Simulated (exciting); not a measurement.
Set up this calculation in exciting sodium, as the native input.

```yaml
Task: single point
Functional: LDA
Potentials_or_basis: all-electron LAPW+lo, shipped species files, valence relativity iora*
rgkmax: 7.5
k_mesh: 8 × 8 × 8
Occupations: gaussian, width 0.05 eV
Spin: no spin polarisation
outputlevel: normal
gmaxvr_cutoff_of_density_and_potential: 14 1/bohr
lmaxapw_and_lmaxmat: 10
lmaxvr: 8
nempty: 10
Valence_relativity: iora*
epsengy: 1e-05 Ha
epspot: 1e-05 Ha
maxscl: 60
Muffin-tin_radii: Hg 2.3, S 1.9 bohr
```

HgS:

```
CELL_PARAMETERS angstrom
0.00000 2.92585 2.92585
2.92585 0.00000 2.92585
2.92585 2.92585 0.00000
ATOMIC_POSITIONS crystal
Hg 0.00000 0.00000 0.00000
S 0.25000 0.25000 0.25000
```

Measurements of this composition are mostly on another form, of space group No. 152.

These files were run (other wordings do the same):

input.xml

```xml
<input>
  <title>HgS</title>
  <structure speciespath="./" tshift="false">
    <crystal scale="1">
      <basevect>0.000000000000 5.529055181736 5.529055181736</basevect>
      <basevect>5.529055181736 0.000000000000 5.529055181736</basevect>
      <basevect>5.529055181736 5.529055181736 0.000000000000</basevect>
    </crystal>
    <species speciesfile="Hg.xml" rmt="2.3">
      <atom coord="0.000000000000 0.000000000000 0.000000000000"/>
    </species>
    <species speciesfile="S.xml" rmt="1.9">
      <atom coord="0.250000000000 0.250000000000 0.250000000000"/>
    </species>
  </structure>
  <groundstate do="fromscratch" ngridk="8 8 8" rgkmax="7.5" gmaxvr="14" lmaxapw="10" lmaxmat="10" lmaxvr="8" xctype="LDA_PW" stype="Gaussian" swidth="0.00183747" nempty="10" ValenceRelativity="iora*" epsengy="1e-05" epspot="1e-05" maxscl="60" tforce="true" outputlevel="normal"/>
</input>
```

Potentials or basis: all-electron LAPW+lo, shipped species files, valence relativity iora*.

Run with:

```bash
$ OMP_NUM_THREADS=1 exciting_smp
```

It gave:

* Band gap on the k mesh: none (metal or under the smearing width)
* All electrons inside the program's atomic spheres: Hg 77.63; S 13.51 (radii Hg 2.3, S 1.9 bohr)

Wall time 120 s on 1 thread of Arm Neoverse V2, on a shared host, peak memory 0.14 GiB.
